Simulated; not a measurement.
**Ideal shear of a crystal plane in BaTiO3**

Method: DFT PBE, scalar-relativistic, plane waves, PAW. Settings: plane waves to 420 eV, k-mesh 6×6×2 (Γ-centred), Gaussian smearing 0.05 eV. No spin polarisation. Energies are free energies at this smearing, counted from the undisturbed cell; pressure is positive in compression.

Zero of the scan (relaxed at this level; it needn't be the usual structure):

```
CELL_PARAMETERS angstrom
2.86307 -1.65299 -2.35630
0.00000 3.30599 -2.35630
8.58921 4.95898 7.06890
ATOMIC_POSITIONS crystal
Ba 0.99505 0.99505 0.91940
Ba 0.99505 0.99505 0.25273
Ba 0.99505 0.99505 0.58607
Ti 0.48081 0.48081 0.09081
Ti 0.48081 0.48081 0.42415
Ti 0.48081 0.48081 0.75748
O 0.51161 0.02223 0.08055
O 0.51161 0.02223 0.41388
O 0.51161 0.02223 0.74721
O 0.02223 0.51161 0.08055
O 0.02223 0.51161 0.41388
O 0.02223 0.51161 0.74721
O 0.51161 0.51161 0.24367
O 0.51161 0.51161 0.57701
O 0.51161 0.51161 0.91034
```

The cut lies on the cell's a–b face, a (1 0 1) plane (indices in the standard cell, whose axes needn't be the Cartesian ones shown) of area 16.48 Å², between layers 1.96 Å apart. Vector c is tilted by f times 1·a + 1·b (length 5.757 Å) with the atoms' Cartesian places fixed: one unrelaxed fault a cell. The traction is dγ/du, the slope of γ against the slip u in Å.

```
     f  γ (mJ/m²) traction (GPa)
0.0000          0             0.0
0.0833        483            19.4
0.1667       1722            29.9
0.2500       3138            28.1
0.3333       4473            28.9
0.4167       5895            28.0
0.5000       6832             8.0
0.5833       6547           -18.8
0.6667       5272           -31.6
0.7500       3658           -35.5
0.8333       1917           -35.3
0.9167        511           -21.1
```

Task: Read off the first barrier and the stress needed to climb it, and compare with Frenkel's sinusoid.

Result: The traction changes sign between f = 0.500 and 0.583, so by linear interpolation the first maximum lies at f = 0.525, a slip of 3.02 Å, with γ ≈ 6884 mJ/m², which stands in for the unstable fault energy γ_us, and the steepest sampled slope before it is 29.9 GPa. A sinusoid γ = γ_us sin²(πu/λ) with its maximum there has λ = 6.04 Å and a largest slope πγ_us/λ = 35.8 GPa (1 mJ/m² per Å = 0.01 GPa).

Task: Is there a metastable fault on this line?

Result: Apart from points where γ returns to about zero, no local minimum shows among the samples, so at this sampling the line offers no fault for a dislocation to split on; a fault can still lie off the line.

The cut is rigid; relaxing the faces lowers these energies and usually the stresses.

Cost: 12 runs of about 9.1 core-minutes in all, on Arm Neoverse V1 (shared hosts).